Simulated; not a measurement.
# ThNi2B2C (I4/mmm): other levels of theory at one geometry

One table from this session's results is given with a row withheld; the runs are named, their logs left out.

Computed with an electronic-structure code (DFT at several levels, plane waves, PAW, unless a step's input says otherwise).

6 further runs of the same task are left out: 6 that didn't finish.

### The structure to begin with

Symmetry: I4/mmm, No. 139, tetragonal system. The conventional cell has a = 3.698 Å, b = 3.698 Å, c = 10.153 Å, α = 90.00°, β = 90.00°, γ = 90.00°. B (site symmetry 4mm) has 1 C at 1.51 Å and 4 Ni at 2.12 Å as nearest neighbours. C (site symmetry 4/mmm) is surrounded by 2 B at 1.51 Å. Around Ni (site symmetry -4m2) lie 4 B at 2.12 Å. Th (site symmetry 4/mmm) is surrounded by 4 C at 2.61 Å.

Coordinates:

```
B C Ni Th
1.0
    -1.84897    1.84897    5.07656
     1.84897   -1.84897    5.07656
     1.84897    1.84897   -5.07656
B C Ni Th
2 1 2 1
Direct
  0.14862 0.14862 0.00000
  0.85138 0.85138 0.00000
  0.00000 0.00000 0.00000
  0.75000 0.25000 0.50000
  0.25000 0.75000 0.50000
  0.50000 0.50000 0.00000
```

This cell comes from an earlier session at PBE: 11.570 Å³/atom at -0.01 GPa, on a 12×12×12 mesh, no gap, no moment left.

Levels to run: PBE+SOC, moments along [001]; r²SCAN; PBEsol; LDA. Hardware: 4 threads of Arm Neoverse V2, shared host.

The first run:

File input.yaml:

```yaml
crystal:
  lattice:
    - [-1.8489678353, 1.8489678353, 5.0765614513]
    - [1.8489678353, -1.8489678353, 5.0765614513]
    - [1.8489678353, 1.8489678353, -5.0765614513]
  atoms:
    - { symbol: B, position: [0.1486217128, 0.1486217128, 0.0] }
    - { symbol: B, position: [0.8513782872, 0.8513782872, 0.0] }
    - { symbol: C, position: [0.0, 0.0, 0.0] }
    - { symbol: Ni, position: [0.75, 0.25, 0.5], spin: 0.8, spin_axis: [0.0, 0.0, 1.0] }
    - { symbol: Ni, position: [0.25, 0.75, 0.5], spin: 0.8, spin_axis: [0.0, 0.0, 1.0] }
    - { symbol: Th, position: [0.5, 0.5, 0.0] }
basis:
  ecutwfc: 420
  ecutrho_ratio: 4
kpoints:
  mp_grid: { grid: [12, 12, 12] }
hamiltonian:
  xc: pbe
scf:
  occupations: { method: gaussian, width: 0.05 }
output:
  forces: true
  stress: true
  eigenvalues: true
  populations: true
  hubbard: { sites: [{ species: Th, l: f }] }
  dos: { projected: true, de: 0.02 }
  write_density: true
  write_potential: true
  elf: true
  volumetric_format: npy
magnetization:
  noncollinear: true
  spin_orbit: true
```

Run with:

```
dft run input.yaml --threads 4 --pin off --max-ram 6144MiB --backend cpu --events-out ev --progress --plain --runs-dir out
```

Steps of the session up to this table: PBE+SOC, moments along [001]; r²SCAN; PBEsol; LDA.

One of the session's tables, all rows but one given; the rest of the session is left out.

| level | pressure (GPa) |
| --- | --- |
| PBE | 0.0 |
| LDA | -10.5 |
| PBEsol | ? |
| PBE+SOC, moments along [001] | -0.1 |
| r²SCAN | -2.0 |

**Question.** Estimate the row for PBEsol.

The run gave: pressure (GPa): -5.9. In the column «pressure (GPa)» it lies between LDA (-10.5) and r²SCAN (-2.0).

The pressure runs from -10.5 GPa (LDA) to 0.0 GPa (PBE); a negative pressure means that level wants a smaller cell, a positive one a larger cell. Total energies of different levels have different zeros and can't be compared.

Caveats from the session: Warnings in the runs' records: seeded moment not kept, stress scf threshold loose, stability check not made.

Run times: 5 timed runs behind this (inputs of 6 atoms) needed 12 s to 2.5 min of wall time each (median 68 s), on 4 threads of Arm Neoverse V2. Among them: LDA single point, 12 s; PBEsol single point, 16 s; r2SCAN single point, 68 s; PBE single point with spin-orbit coupling, 2.5 min. The times give a sense of scale, and aren't a controlled comparison. The machines were shared, so the times are rough. The program was a development build.
